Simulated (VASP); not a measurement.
Wanted: the native input for a VASP 6.6.1 run.

| Quantity | Value |
| --- | --- |
| Task | relaxation of cell and atoms |
| Functional | PBEsol |
| Potentials or basis | VASP PAW PBE potentials, release 64 (Te, Pd) |
| Cutoff | 600 eV |
| k mesh | 12 × 12 × 7 |
| Occupations | methfessel-paxton, width 0.1 eV |
| Spin | no spin polarisation |
| Further INCAR settings | ALGO = Normal; EDIFF = 1e-06; IBRION = 2; EDIFFG = -0.01; NSW = 90; ISIF = 3 |

The structure of TePd lies in POSCAR:

```
TePd
1.0
    4.1521000000      0.0000000000      0.0000000000
   -2.0760500000      3.5958240791      0.0000000000
    0.0000000000      0.0000000000      5.6719000000
Te Pd
2 2
Direct
    0.3333333333      0.6666666667      0.2500000000
    0.6666666667      0.3333333333      0.7500000000
    0.0000000000      0.0000000000      0.0000000000
    0.0000000000      0.0000000000      0.5000000000
```

The input as run:

INCAR

```
SYSTEM = TePd
ALGO = Normal
EDIFF = 1E-6
EDIFFG = -0.01
ENCUT = 600
GGA = PS
IBRION = 2
ISIF = 3
ISMEAR = 1
KPAR = 2
LASPH = .TRUE.
LCHARG = .FALSE.
LREAL = .FALSE.
LWAVE = .FALSE.
NELM = 80
NSW = 90
PREC = Accurate
SIGMA = 0.1
```

KPOINTS

```
k-points
0
G
  12 12 7
  0 0 0
```

Potentials or basis: VASP PAW PBE potentials, release 64 (Te, Pd).

Run with:

```bash
$ cat potpaw_PBE.64/Te/POTCAR potpaw_PBE.64/Pd/POTCAR > POTCAR
$ mpirun -np 2 vasp_std > vasp.out
```

It gave:

```json
{
 "Relaxed volume": "21.01 Å³/atom",
 "Relaxed cell": "a = 4.160 Å, b = 4.160 Å, c = 5.608 Å, α = 90.00°, β = 90.00°, γ = 120.00°",
 "Space group after relaxing (to 0.05 Å)": "P6_3/mmc (No. 194)",
 "Energy gained by relaxing": "1.0 meV/atom",
 "Ionic steps": "5",
 "Pressure after relaxing": "0.0 GPa",
 "Band gap on the k mesh": "none (metal or under the smearing width)"
}
```

Caveat: the PAW data sets were made with another functional, which shifts forces and pressure a little.

Wall time 2.2 min on 2 MPI ranks on AMD EPYC 9R45 96-Core Processor (Zen 5), on a shared host, peak memory 0.32 GiB a rank.
